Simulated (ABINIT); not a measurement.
Runs of ABINIT 10.8.3 (patched build) on TaRu. Symmetry: Cmmm, No. 65, orthorhombic system. Conventional cell: a = 3.308 Å, b = 4.683 Å, c = 4.162 Å, α = 90.00°, β = 90.00°, γ = 90.00°. Around Ta (site symmetry mmm) lie 4 Ru at 2.66 Å and 4 Ta at 2.87 Å. Ru (site symmetry mmm) is surrounded by 4 Ta at 2.66 Å and 4 Ru at 2.87 Å. The cell comes from a database or a generator and needn't be the stable form of this composition.

```tsv
level	gap on the mesh (eV)	pressure (GPa)
PW91	none	(a)
revPBE	none	1.7
r2SCAN	none	-4.5
BLYP	none	8.5
WC	none	-7.3
SCAN	none	(b)
LDA	none	-13.7
RPBE	none	(c)
```

Alike in all rows: task single point; potentials or basis JTH PAW PBE v2.0; no spin polarisation; cell as given; k mesh 10 × 10 × 7; cutoff (eV) 626; smearing fermi-dirac 0.05 eV.

Question: Estimate the missing entries.

Answer: (a) -0.8; (b) -9.7; (c) 2.7.

Caveats: the PAW data sets were made with another functional, which shifts forces and pressure a little.

A k mesh can miss the band edges, and the runs leave out spin-orbit coupling on Ru, Ta.

A gap of «none» marks a metal or a gap under the smearing width.

Runs at the PBE level aren't shown here.

Run times: 8 timed runs behind this (inputs of 2 atoms) took 1.7 to 6.7 min of wall time each (median 1.8 min), on one thread of Arm Neoverse V1. Among them: LDA single point, 1.7 min; RPBE single point, 1.7 min; PW91 single point, 1.8 min; SCAN single point, 6.7 min. This isn't a like-for-like benchmark. The hosts were shared with other jobs, which can slow a run.
